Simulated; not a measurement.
# BN: a point defect seen from the nuclei (Mn on a B site)

How do the nuclei near a point defect see it? The defect is Mn on a B site in BN (cell charge 0), first unrelaxed. The cell is a supercell built from a COD entry. Planned: a relaxation, then a check of grid.

The COD entry's cell or inner coordinates are ideal or old and differ from later refinements, so a difference from it is no clean test against experiment.

Computed with an electronic-structure code (DFT, PBE, plane-wave PAW, default files, scalar-relativistic, as far as a step names no other, unless a step's input says otherwise).

## 1. The system as given

It takes space group P3m1 (No. 156, trigonal). Conventional cell: a = 7.495 Å, b = 7.495 Å, c = 6.636 Å, α = 90.00°, β = 90.00°, γ = 120.00°. Mn (site symmetry 3m) has 3 N at 1.45 Å as nearest neighbours. B (site symmetry 1) is surrounded by 3 N at 1.44 Å. B (site symmetry 3m) has 3 N at 1.44 Å as nearest neighbours. B (site symmetry m) is surrounded by 3 N at 1.44 Å. N (site symmetry 3m) has 3 B at 1.44 Å as nearest neighbours. Only part of the 14 independent sites is listed.

Coordinates:

```cif
data_structure
_symmetry_space_group_name_H-M 'P3m1'
_symmetry_Int_Tables_number 156
_cell_length_a 7.4947
_cell_length_b 7.4947
_cell_length_c 6.6357
_cell_angle_alpha 90.000
_cell_angle_beta 90.000
_cell_angle_gamma 120.000
_cell_volume 322.80
loop_
_atom_site_label
_atom_site_type_symbol
_atom_site_symmetry_multiplicity
_atom_site_Wyckoff_symbol
_atom_site_fract_x
_atom_site_fract_y
_atom_site_fract_z
_atom_site_occupancy
Mn1 Mn 1 a 0.00000 0.00000 0.26808 1
B1 B 6 e 0.00000 0.33333 0.25000 1
B2 B 1 b 0.33333 0.66667 0.25000 1
B3 B 1 c 0.66667 0.33333 0.25000 1
B4 B 3 d 0.11111 0.88889 0.75000 1
B5 B 3 d 0.11111 0.55556 0.75000 1
B6 B 3 d 0.44444 0.22222 0.75000 1
N1 N 1 a 0.00000 0.00000 0.75000 1
N2 N 6 e 0.00000 0.33333 0.75000 1
N3 N 1 b 0.33333 0.66667 0.75000 1
N4 N 1 c 0.66667 0.33333 0.75000 1
N5 N 3 d 0.11111 0.88889 0.25000 1
N6 N 3 d 0.11111 0.55556 0.25000 1
N7 N 3 d 0.44444 0.22222 0.25000 1
```

Atom 1 of the input is the impurity.

## 2. Relaxation of the positions

Contents of input.yaml:

```yaml
crystal:
  lattice:
    - [7.49472, 0.0, 0.0]
    - [-3.74736, 6.4906179144, 0.0]
    - [0.0, 0.0, 6.6357]
  atoms:
    - { symbol: Mn, position: [0.1111111111, 0.2222222222, 0.2680840002], spin: 4.0 }
    - { symbol: B, position: [0.1111111111, 0.5555555556, 0.25] }
    - { symbol: B, position: [0.1111111111, 0.8888888889, 0.25] }
    - { symbol: B, position: [0.4444444444, 0.2222222222, 0.25] }
    - { symbol: B, position: [0.4444444444, 0.5555555556, 0.25] }
    - { symbol: B, position: [0.4444444444, 0.8888888889, 0.25] }
    - { symbol: B, position: [0.7777777778, 0.2222222222, 0.25] }
    - { symbol: B, position: [0.7777777778, 0.5555555556, 0.25] }
    - { symbol: B, position: [0.7777777778, 0.8888888889, 0.25] }
    - { symbol: B, position: [0.2222222222, 0.1111111111, 0.75] }
    - { symbol: B, position: [0.2222222222, 0.4444444444, 0.75] }
    - { symbol: B, position: [0.2222222222, 0.7777777778, 0.75] }
    - { symbol: B, position: [0.5555555556, 0.1111111111, 0.75] }
    - { symbol: B, position: [0.5555555556, 0.4444444444, 0.75] }
    - { symbol: B, position: [0.5555555556, 0.7777777778, 0.75] }
    - { symbol: B, position: [0.8888888889, 0.1111111111, 0.75] }
    - { symbol: B, position: [0.8888888889, 0.4444444444, 0.75] }
    - { symbol: B, position: [0.8888888889, 0.7777777778, 0.75] }
    - { symbol: "N", position: [0.1111111111, 0.2222222222, 0.75] }
    - { symbol: "N", position: [0.1111111111, 0.5555555556, 0.75] }
    - { symbol: "N", position: [0.1111111111, 0.8888888889, 0.75] }
    - { symbol: "N", position: [0.4444444444, 0.2222222222, 0.75] }
    - { symbol: "N", position: [0.4444444444, 0.5555555556, 0.75] }
    - { symbol: "N", position: [0.4444444444, 0.8888888889, 0.75] }
    - { symbol: "N", position: [0.7777777778, 0.2222222222, 0.75] }
    - { symbol: "N", position: [0.7777777778, 0.5555555556, 0.75] }
    - { symbol: "N", position: [0.7777777778, 0.8888888889, 0.75] }
    - { symbol: "N", position: [0.2222222222, 0.1111111111, 0.25] }
    - { symbol: "N", position: [0.2222222222, 0.4444444444, 0.25] }
    - { symbol: "N", position: [0.2222222222, 0.7777777778, 0.25] }
    - { symbol: "N", position: [0.5555555556, 0.1111111111, 0.25] }
    - { symbol: "N", position: [0.5555555556, 0.4444444444, 0.25] }
    - { symbol: "N", position: [0.5555555556, 0.7777777778, 0.25] }
    - { symbol: "N", position: [0.8888888889, 0.1111111111, 0.25] }
    - { symbol: "N", position: [0.8888888889, 0.4444444444, 0.25] }
    - { symbol: "N", position: [0.8888888889, 0.7777777778, 0.25] }
magnetization:
  spin_polarized: true
kpoints:
  mp_grid: { grid: [3, 3, 3] }
scf:
  occupations: { method: fermi_dirac, width: 0.01 }
hamiltonian:
  xc: pbe
  pseudopotentials: { kind: paw }
output:
  forces: true
  stress: true
  populations: true
  efg:
    quadrupole_moments_barn: { Mn: 0.33, B: 0.04059, "N": 0.02044 }
    contact_densities: true
relax:
  f_tol: 0.03
  max_steps: 40
```

Run with:

```sh
dft run input.yaml --threads 4 --pin off --max-ram 8192MiB --backend cpu --events-out ev --progress --plain --runs-dir out
```

Standard output:

```text
[... 1 line left out ...]
Warning: RAYON_NUM_THREADS=4 ignored (pool sized by the plan → 4); use --threads N
Engine: dft, x86_64-unknown-linux-gnu
Pseudopotentials: kind: paw
Pseudopotential: Mn, paw, valence charge 15, recommended cutoff 420 eV (normal), Mn.paw
Pseudopotential: B, paw, valence charge 3, recommended cutoff 420 eV (normal), B.paw
Pseudopotential: N, paw, valence charge 5, recommended cutoff 420 eV (normal), N.paw
Functional definition: PBE
  parameter kappa = 0.804
  parameter beta = 0.06672455060314922
  exchange = pbe_x(kappa = kappa, mu = beta*pi^2/3)
  correlation = pbe_c(beta = beta)
Crystal: 36 atoms, lattice volume = 322.796 Å³
Basis set: ecut = 420 eV, 6335 PW (Γ), exchange–correlation on 108×108×90 points (8 copies of the dense FFT grid, shifted against one another)
Bands: 116, of which v1, the nominal top of the filled ones, is band 78 counted from 1 (77 counted from 0)
Symmetry: 6 space group operations
Space group: P3m1 (ITA 156), of the structure as read, at distance tolerance 6.9e-5 Å
Magnetic group: BNS 156.49 (UNI 1279), of the structure as read, at distance tolerance 6.9e-5 Å
k-points: 7 of 27 (time reversal used)
Non-local potential: Mn, projectors of the file, l = 0: 3, l = 1: 2, l = 2: 3, l = 3: 1
Non-local potential: B, projectors of the file, l = 0: 2, l = 1: 2, l = 2: 1
Non-local potential: N, projectors of the file, l = 0: 2, l = 1: 2, l = 2: 1
PAW form: soft (Blöchl's): semilocal exchange-correlation on the pseudo side does not see the compensation charge
PAW one-centre angular grid: Mn, 590 points (default); XC on 64 Gauss nodes
PAW one-centre angular grid: B, 110 points (default); XC on 64 Gauss nodes
PAW one-centre angular grid: N, 110 points (default); XC on 64 Gauss nodes
Starting moments: Σ|m| = 4 μB on 1 of 36 sites
Initial wavefunctions: pseudopotential atomic-orbital guess
Functional: x = pbe(κ = 0.804, μ = 0.2195149727645171), c = pbe(β = 0.06672455060314922)
SCF iter   1: F=—  HF=-13507.329354 eV  |F-HF|=—  |Δ(HF+E_count)|=         —  Δρ=8.01e-2 (↑7.88e-2 ↓8.01e-2)  dr2=8.38e1  dr2_m=3.05e-1  M=4.000 μB ∫|m|=4.050 μB  β_m=0.30  ethr=3.10e-3  ⟨swp⟩=5.4  Hψ=6836  notcnv=0  defer=253
Mixer restart at iter 1: flushing history
preconditioner: auto → Kerker (q_TF=auto, 2.417 Å⁻¹)  [metal: Δε(μ)=0.006 eV  Ē_g=16.539 eV  σ=0.010 eV  W_gap=0.16  n_scr=70 (ndim 8)  ℏωp=25.1 eV  f_vac=0.000  D(μ)=5.43/eV (n_scr^D=26)]
spin=Collinear: Kerker preconditioning applied to the charge; magnetization (m = ρ↑ − ρ↓) channel mixes plain (no charge-response kernel on spin).
SCF iter   2: F=—  HF=-13495.743636 eV  |F-HF|=—  |Δ(HF+E_count)|=    1.16e1  Δρ=5.38e-2 (↑4.81e-2 ↓5.38e-2)  dr2=3.82e1  dr2_m=3.62e-1  M=3.776 μB ∫|m|=3.849 μB  β_m=0.54  ethr=3.10e-3  ⟨swp⟩=2.9  Hψ=3085  notcnv=0  defer=449
SCF iter   3: F=—  HF=-13492.196580 eV  |F-HF|=—  |Δ(HF+E_count)|=    3.55e0  Δρ=3.42e-2 (↑2.93e-2 ↓3.42e-2)  dr2=6.09e0  dr2_m=2.09e0  M=2.061 μB ∫|m|=2.544 μB  β_m=0.77  ethr=3.10e-3  ⟨swp⟩=3.6  Hψ=3051  notcnv=0  defer=442
SCF iter   4: F=—  HF=-13492.931619 eV  |F-HF|=—  |Δ(HF+E_count)|=   7.35e-1  Δρ=1.29e-2 (↑6.16e-3 ↓1.29e-2)  dr2=2.53e0  dr2_m=1.06e-1  M=2.000 μB ∫|m|=2.277 μB  β_m=0.86  ethr=3.10e-3  ⟨swp⟩=2.6  Hψ=3009  notcnv=0  defer=429
SCF iter   5: F=—  HF=-13492.469678 eV  |F-HF|=—  |Δ(HF+E_count)|=   4.62e-1  Δρ=1.51e-2 (↑1.40e-2 ↓1.51e-2)  dr2=1.98e0  dr2_m=3.14e-2  M=2.000 μB ∫|m|=2.165 μB  β_m=0.71  ethr=1.62e-3  ⟨swp⟩=3.6  Hψ=3117  notcnv=0  defer=427
SCF iter   6: F=—  HF=-13492.544265 eV  |F-HF|=—  |Δ(HF+E_count)|=   7.46e-2  Δρ=3.42e-3 (↑2.89e-3 ↓3.42e-3)  dr2=2.36e-1  dr2_m=6.73e-3  M=2.000 μB ∫|m|=2.194 μB  β_m=0.86  ethr=1.27e-3  ⟨swp⟩=3.1  Hψ=3119  notcnv=0  defer=429
SCF iter   7: F=—  HF=-13492.600783 eV  |F-HF|=—  |Δ(HF+E_count)|=         —  Δρ=1.99e-3 (↑1.34e-3 ↓1.99e-3)  dr2=7.53e-2  dr2_m=1.29e-3  M=2.000 μB ∫|m|=2.224 μB  β_m=0.86  ethr=1.52e-4  ⟨swp⟩=2.0  Hψ=2000  notcnv=0  defer=429
Mixer restart at iter 7: flushing history
[... 85 lines left out ...]
  atom  19  N  V_zz =    +0.600297   η = 0.0000   by run symmetry: allowed   C_q = +0.2967 MHz
            electrostatic potential = -511.722364 V   contact ρ = 1411.401774 e/Å³   contact ρ_s (e/Å³): all electrons +0.082331, valence +0.091398
  atom  20  N  V_zz =    -0.351001   η = 0.4051   by run symmetry: allowed   C_q = -0.1735 MHz
            electrostatic potential = -512.458756 V   contact ρ = 1411.218071 e/Å³   contact ρ_s (e/Å³): all electrons +0.007128, valence +0.012463
  atom  21  N  V_zz =    -0.351001   η = 0.4051   by run symmetry: allowed   C_q = -0.1735 MHz
            electrostatic potential = -512.458756 V   contact ρ = 1411.218071 e/Å³   contact ρ_s (e/Å³): all electrons +0.007128, valence +0.012463
  atom  22  N  V_zz =    -0.351001   η = 0.4051   by run symmetry: allowed   C_q = -0.1735 MHz
            electrostatic potential = -512.458756 V   contact ρ = 1411.218071 e/Å³   contact ρ_s (e/Å³): all electrons +0.007128, valence +0.012463
  atom  23  N  V_zz =    -0.351001   η = 0.4051   by run symmetry: allowed   C_q = -0.1735 MHz
            electrostatic potential = -512.458756 V   contact ρ = 1411.218071 e/Å³   contact ρ_s (e/Å³): all electrons +0.007128, valence +0.012463
  atom  24  N  V_zz =    -0.407521   η = 0.0000   by run symmetry: allowed   C_q = -0.2014 MHz
            electrostatic potential = -512.556604 V   contact ρ = 1411.188930 e/Å³   contact ρ_s (e/Å³): all electrons +0.004261, valence +0.011116
  atom  25  N  V_zz =    -0.351001   η = 0.4051   by run symmetry: allowed   C_q = -0.1735 MHz
            electrostatic potential = -512.458756 V   contact ρ = 1411.218071 e/Å³   contact ρ_s (e/Å³): all electrons +0.007128, valence +0.012463
  atom  26  N  V_zz =    -0.355532   η = 0.0000   by run symmetry: allowed   C_q = -0.1757 MHz
            electrostatic potential = -512.535949 V   contact ρ = 1411.184051 e/Å³   contact ρ_s (e/Å³): all electrons -0.000976, valence -0.000263
  atom  27  N  V_zz =    -0.351001   η = 0.4051   by run symmetry: allowed   C_q = -0.1735 MHz
            electrostatic potential = -512.458756 V   contact ρ = 1411.218071 e/Å³   contact ρ_s (e/Å³): all electrons +0.007128, valence +0.012463
  atom  28  N  V_zz =    -1.273557   η = 0.6390   by run symmetry: allowed   C_q = -0.6294 MHz
            electrostatic potential = -513.534433 V   contact ρ = 1412.582569 e/Å³   contact ρ_s (e/Å³): all electrons +0.064695, valence +0.092339
  atom  29  N  V_zz =    -1.273557   η = 0.6390   by run symmetry: allowed   C_q = -0.6294 MHz
            electrostatic potential = -513.534433 V   contact ρ = 1412.582569 e/Å³   contact ρ_s (e/Å³): all electrons +0.064695, valence +0.092339
  atom  30  N  V_zz =    +0.437001   η = 0.3545   by run symmetry: allowed   C_q = +0.2160 MHz
            electrostatic potential = -513.189900 V   contact ρ = 1411.521480 e/Å³   contact ρ_s (e/Å³): all electrons +0.082009, valence +0.076708
  atom  31  N  V_zz =    +0.437001   η = 0.3545   by run symmetry: allowed   C_q = +0.2160 MHz
            electrostatic potential = -513.189900 V   contact ρ = 1411.521480 e/Å³   contact ρ_s (e/Å³): all electrons +0.082009, valence +0.076708
  atom  32  N  V_zz =    -0.499263   η = 0.7166   by run symmetry: allowed   C_q = -0.2468 MHz
            electrostatic potential = -513.051776 V   contact ρ = 1411.304107 e/Å³   contact ρ_s (e/Å³): all electrons +0.041372, valence +0.054762
  atom  33  N  V_zz =    +0.437001   η = 0.3545   by run symmetry: allowed   C_q = +0.2160 MHz
            electrostatic potential = -513.189900 V   contact ρ = 1411.521480 e/Å³   contact ρ_s (e/Å³): all electrons +0.082009, valence +0.076708
  atom  34  N  V_zz =    -1.273557   η = 0.6390   by run symmetry: allowed   C_q = -0.6294 MHz
            electrostatic potential = -513.534433 V   contact ρ = 1412.582569 e/Å³   contact ρ_s (e/Å³): all electrons +0.064695, valence +0.092339
  atom  35  N  V_zz =    -0.499263   η = 0.7166   by run symmetry: allowed   C_q = -0.2468 MHz
            electrostatic potential = -513.051776 V   contact ρ = 1411.304107 e/Å³   contact ρ_s (e/Å³): all electrons +0.041372, valence +0.054762
  atom  36  N  V_zz =    -0.499263   η = 0.7166   by run symmetry: allowed   C_q = -0.2468 MHz
            electrostatic potential = -513.051776 V   contact ρ = 1411.304107 e/Å³   contact ρ_s (e/Å³): all electrons +0.041372, valence +0.054762
--- Band table (eV; the first three rows and the last of 14) ---
[... 4 lines left out ...]
--- Relaxed structure (11 steps of the walk, 11 accepted, 0 SCFs on fresh bases) ---
  F+E_penalty+E_count = -13500.43073754 eV   max|allowed force component| = 2.048e-2 eV/Å
  atoms:
[... 36 lines left out ...]
--- Löwdin populations: 36 sites ---
  site symbol       q [e]    m [muB]
[... 36 lines left out ...]
  spilling = 0.007012 (of n_electrons = 156.000000)
```

Wall time 2.3 min (4 threads of Intel Xeon Platinum 8375C at 2.90GHz (Ice Lake), shared host); peak memory 1.5 GiB.

The steps of the relaxation:

| step | energy change (eV) | largest force component (eV/Å) |
| --- | --- | --- |
| 1 | 0.0000 | 17.813 |
| 2 | -3.8230 | 8.194 |
| 3 | -5.5248 | 2.758 |
| 4 | -6.1127 | 2.157 |
| 5 | -6.6564 | 0.868 |
| 6 | -7.1508 | 3.313 |
| 7 | -7.6372 | 0.812 |
| 8 | -7.8115 | 0.708 |
| 9 | -7.8319 | 0.117 |
| 10 | -7.8368 | 0.040 |
| 11 | -7.8377 | 0.020 |

Largest displacement: 0.948 Å (atom 1, Mn); mean 0.096 Å.

At the end: no gap over 0.1 eV on the mesh, largest force 0.020 eV/Å, pressure 9.3 GPa, net moment 4.00 μB.

The printed gradients, by site: 11 of 14, those nearest the defect, the farthest of each element and the two largest gradients.

| site | atoms | distance from the defect (Å) | V_zz (10²¹ V/m²) | η | C_Q (MHz) | m (μB) | A_iso (MHz) |
| --- | --- | --- | --- | --- | --- | --- | --- |
| Mn | 1 | 0.00 | -2.95 | 0.00 | -23.5 (⁵⁵Mn) | 2.82 | -92.8 (⁵⁵Mn) |
| N28 | 28, 29, 34 | 1.84 | -1.27 | 0.64 | -0.629 (¹⁴N) | 0.02 | 0.8 (¹⁴N) |
| N19 | 19 | 2.21 | 0.60 | 0.00 | 0.297 (¹⁴N) | 0.01 | 1.0 (¹⁴N) |
| B10 | 10, 11, 16 | 2.71 | 2.72 | 0.21 | 2.67 (¹¹B) | 0.00 | 0.7 (¹¹B) |
| B2 | 2, 3, 4, 5, … | 2.76 | 2.79 | 0.08 | 2.74 (¹¹B) | 0.01 | 3.5 (¹¹B) |
| N32 | 32, 35, 36 | 3.10 | -0.50 | 0.72 | -0.247 (¹⁴N) | 0.01 | 0.5 (¹⁴N) |
| N20 | 20, 21, 22, 23, … | 3.38 | -0.35 | 0.41 | -0.173 (¹⁴N) | 0.00 | 0.1 (¹⁴N) |
| B14 | 14, 17, 18 | 3.68 | 2.83 | 0.03 | 2.78 (¹¹B) | 0.00 | 0.0 (¹¹B) |
| N30 | 30, 31, 33 | 4.03 | 0.44 | 0.35 | 0.216 (¹⁴N) | 0.00 | 1.0 (¹⁴N) |
| B6 | 6 | 4.51 | 2.77 | 0.00 | 2.72 (¹¹B) | 0.00 | 0.7 (¹¹B) |
| N26 | 26 | 4.89 | -0.36 | 0.00 | -0.176 (¹⁴N) | 0.00 | 0.0 (¹⁴N) |

V_zz is the principal component of the electric field gradient with the largest magnitude, η = (V_xx − V_yy)/V_zz and C_Q = eQV_zz/h. Quadrupole moments are those of Pyykkö's year-2017 table.

A_iso = (2μ₀/3) g_e μB g_N μN ρ_s(0)/(2S h), from the all-electron spin density at the nucleus.

Direction of the V_zz axis (Cartesian unit vector):

| site | atom | x | y | z |
| --- | --- | --- | --- | --- |
| Mn | 1 | 0.00 | 0.00 | 1.00 |
| B2 | 2 | -0.06 | 0.10 | 0.99 |
| B6 | 6 | 0.00 | 0.00 | 1.00 |
| B8 | 8 | 0.00 | 0.00 | 1.00 |
| B10 | 10 | -0.01 | 0.00 | 1.00 |
| B12 | 12 | 0.02 | 0.01 | 1.00 |
| B14 | 14 | 0.00 | 0.00 | 1.00 |
| N19 | 19 | 0.00 | 0.00 | 1.00 |
| N20 | 20 | -0.04 | 0.10 | 0.99 |
| N24 | 24 | 0.00 | 0.00 | 1.00 |

(Part 1 of 2 ends here.)
